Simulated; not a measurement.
## Sensitivity of the gradients in ZrO₂ to the input

Cell: a refined structure from the COD, taken as it stands.

```cif
data_ZrO2
_symmetry_space_group_name_H-M 'P2_1/c'
_symmetry_Int_Tables_number 14
_cell_length_a 5.1054
_cell_length_b 5.2083
_cell_length_c 5.2539
_cell_angle_alpha 90.000
_cell_angle_beta 98.868
_cell_angle_gamma 90.000
loop_
_atom_site_label
_atom_site_type_symbol
_atom_site_symmetry_multiplicity
_atom_site_Wyckoff_symbol
_atom_site_fract_x
_atom_site_fract_y
_atom_site_fract_z
Zr Zr 4 e 0.2774 0.0386 0.2106
O5 O 4 e 0.0764 0.3453 0.3318
O9 O 4 e 0.4469 0.7587 0.4852
```

One atom of each set is listed.

Reference run. All values are calculated (DFT, PBE, plane waves and PAW (field gradients read without the response of the frozen cores, which leaves them typically 4 to 6 % off), scalar-relativistic, 420 eV cutoff, Γ-centred 5×5×5 k-points, Fermi–Dirac smearing 0.02 eV), not measured.

Problem. The input is changed as follows: `total_charge`: not typed → 1. What happens to V_zz (10²¹ V/m²) and η?

Solution. 

```tsv
site	V_zz reference	η reference	V_zz changed	η changed
Zr	6.36	0.31	5.98	0.44
O5	1.23	0.80	2.31	0.51
O9	-1.05	0.99	1.13	0.55
```

The largest change of V_zz along a kept axis is on Zr, from 6.36 to 5.98. The whole tensor moves most on O5, by 3.26 along its most changed direction. In per cent, |V_zz| changes by -6 on Zr (all sites that start above 2). On O5, O9 the largest principal value lies along another axis in the second run, so the two V_zz can't be compared directly. The changed cell holds a charge of +1 on a uniform background, so it isn't the neutral crystal. It has an odd number of electrons and no spin polarisation, so the extra carrier is shared by both spins and spread out, where a real one carries spin and can localise. At these positions the changed run has forces up to 0.7 eV/Å, so its atoms aren't at their own equilibrium. The gap no longer holds the Fermi energy in the changed run, so its gradients also hang on the k-mesh and the smearing. SCF iterations: 7 and 8.

On the reference run: At this cell the PBE pressure is 8 GPa, so with PBE the cell would grow if it were relaxed. Without spin–orbit coupling (the program notes it for Zr) the gradients can shift by some per cent, and by up to a factor of two, as the program warns.

Time and hardware: of two timed runs behind this (inputs of 12 atoms), the shorter took 12 s of wall time and the longer 14 s, on one thread of AMD EPYC 9R14 (Zen 4). Launch command: `dft run input.yaml --threads 1 --pin off --max-ram 3072MiB --backend cpu --events-out ev --progress --plain --runs-dir out`. The hosts were shared with other jobs. The program was a development build.
